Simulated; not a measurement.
**GaSb: strain and displacement**

```
CELL_PARAMETERS angstrom
0.00000 3.05900 3.05900
3.05900 0.00000 3.05900
3.05900 3.05900 0.00000
ATOMIC_POSITIONS crystal
Ga 0.00000 0.00000 0.00000
Sb 0.75000 0.75000 0.75000
```

Atom numbers follow the list: Ga1, Sb2.

The cell is COD entry 9008847, as deposited and not checked against the literature; nothing was relaxed. It differs from other determinations.

No spin–orbit coupling, which matters for the heavy atoms here.

Level of theory: DFT, PBE, all-electron PAW with datasets made for the crystal, scalar-relativistic.

Numerical set-up: a Γ-centred 9×9×9 k mesh, Fermi–Dirac smearing of 0.05 eV, cutoff 260 eV (chosen by the program for this cell), no spin polarisation.

The unchanged cell is at 2.33 GPa.

x, y and z are the Cartesian axes of the cell as listed; fractional coordinates follow a strain, and an engineering shear is twice the off-diagonal strain component.

Vzz stands for the principal value of largest size of the field-gradient tensor, whatever its axis.

Spin–orbit coupling is left out, which moves gradients at and beside heavy atoms by some per cent and at worst by a factor of two.

One change gave: energy change +2 meV/atom; stress change (xx, yy, zz, yz, xz, xy) -0.41, -0.41, 0.80, 0.00, 0.00, 0.00 GPa, compression positive; Vzz in 10²¹ V/m²: Ga1 0 → 0.43 (η = 0.00), Sb2 0 → -0.59 (η = 0.00). Which change was it?
A. xy engineering shear strain of +2 %
B. atom 1 (Ga) moved by (0.0566, 0.0566, 0.0000) Å
C. z strained by -2 % at fixed volume

C. For xy engineering shear strain of +2 %: energy change +2 meV/atom; stress change (xx, yy, zz, yz, xz, xy) 0.04, 0.04, 0.02, 0.00, 0.00, -1.17 GPa, compression positive; change of the force on Sb2 (0.000, 0.000, 0.152) eV/Å; Vzz in 10²¹ V/m²: Ga1 0 → -0.80 (η = 0.96), Sb2 0 → -1.24 (η = 0.95). For atom 1 (Ga) moved by (0.0566, 0.0566, 0.0000) Å: energy change +13 meV/atom; stress change (xx, yy, zz, yz, xz, xy) 0.12, 0.12, 0.20, -1.21, -1.21, 0.16 GPa, compression positive; change of the force on Ga1 (-0.456, -0.456, 0.071) eV/Å; Vzz in 10²¹ V/m²: Ga1 0 → -1.72 (η = 0.96), Sb2 0 → -0.57 (η = 0.54).

What force constant does this one finite step give for Ga1 along its displacement (all its periodic images move with it)?

k = −ΔF·u/|u|² = 8.07 eV/Å², so the force pulls the atom back.

Run times: 4 timed runs behind this (inputs of 2 atoms) took 15 to 88 s of wall time each, on one thread (processor not recorded). The program was a development build.
